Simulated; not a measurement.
Input of a run:

The input input:

```
crystal:
  lattice:
    - [3.169, 0.0, 0.0]
    - [-1.5845, 2.7444345046, 0.0]
    - [0.0, 0.0, 12.324]
  atoms:
    - { symbol: Mo, position: [0.6666666667, 0.3333333333, 0.75] }
    - { symbol: Mo, position: [0.3333333333, 0.6666666667, 0.25] }
    - { symbol: S, position: [0.6666666667, 0.3333333333, 0.377] }
    - { symbol: S, position: [0.3333333333, 0.6666666667, 0.877] }
    - { symbol: S, position: [0.6666666667, 0.3333333333, 0.123] }
    - { symbol: S, position: [0.3333333333, 0.6666666667, 0.623] }
hamiltonian:
  xc: pbe0
  pseudopotentials: { kind: paw }
kpoints:
  mp_grid: { grid: [6, 6, 2] }
  band_path:
    path:
      - [[0.0, 0.0, 0.0], [0.5, 0.0, 0.0], [0.3333333333, 0.3333333333, 0.0], [0.0, 0.0, 0.0], [0.0, 0.0, 0.5], [0.5, 0.0, 0.5], [0.3333333333, 0.3333333333, 0.5], [0.0, 0.0, 0.5]]
      - [[0.5, 0.0, 0.5], [0.5, 0.0, 0.0]]
      - [[0.3333333333, 0.3333333333, 0.0], [0.3333333333, 0.3333333333, 0.5]]
    npoints: 4
scf:
  occupations: { method: fermi_dirac, width: 0.05 }
  n_extra_bands: 15
output:
  forces: true
  stress: true
  eigenvalues: true
  fatbands: false
```

Question: Estimate the band gap along the path.

Answer: 2.11 eV, indirect (least direct gap 2.78 eV).

Question: What does it give for the largest force?

Answer: 0.587 eV/Å.

Levels at the corners of the path, in eV from the valence-band top:
```csv
point,band 23,band 24,band 25,band 26,band 27,band 28,band 29,band 30
Γ,-2.36,-1.45,-1.30,0.00,3.51,3.51,3.55,3.55
M,-2.00,-1.78,-1.62,-1.47,2.92,2.98,3.37,3.66
K,-3.13,-3.13,-0.79,-0.61,2.17,2.17,3.25,4.33
Γ,-2.36,-1.45,-1.30,0.00,3.51,3.51,3.55,3.55
A,-2.38,-2.38,-0.32,-0.32,3.51,3.51,3.51,3.51
L,-1.89,-1.89,-1.54,-1.54,2.95,2.95,3.53,3.53
H,-3.34,-3.34,-0.71,-0.71,2.17,2.17,3.76,3.76
A,-2.38,-2.38,-0.32,-0.32,3.51,3.51,3.51,3.51
L,-1.89,-1.89,-1.54,-1.54,2.95,2.95,3.53,3.53
M,-2.00,-1.78,-1.62,-1.47,2.92,2.98,3.37,3.66
K,-3.13,-3.13,-0.79,-0.61,2.17,2.17,3.25,4.33
H,-3.34,-3.34,-0.71,-0.71,2.17,2.17,3.76,3.76
```

Caveat: the PAW data sets come from PBE, with cores solved anew for the run's functional, which leaves a small shift of forces and pressure.

**The experiment to reproduce.**

From “Multiwavelength excitation Raman Scattering Analysis of bulk and 2 dimensional MoS2: Vibrational properties of atomically thin MoS2 layers”, 2015, arxiv:1506.03228, for a bulk crystal of MoS2 at 300 K: band gap 1.3 eV (indirect).

A measured gap of MoS2 is 1.3 eV (indirect; 300 K; “Multiwavelength excitation Raman Scattering Analysis of bulk and 2 dimensional MoS2: Vibrational properties of atomically thin MoS2 layers”, 2015, arxiv:1506.03228); the calculated 2.11 eV misses it by +0.81 eV. Spin-orbit coupling on Mo is left out. The value is that of PBE0, without temperature or zero-point motion.

A run of the PBE0 band structure behind this (6 atoms in its input) took 74 s of wall time on one NVIDIA H100 GPU, with 2 threads of AMD EPYC 7R13 (Zen 3). The host was shared, and the program was a development build.
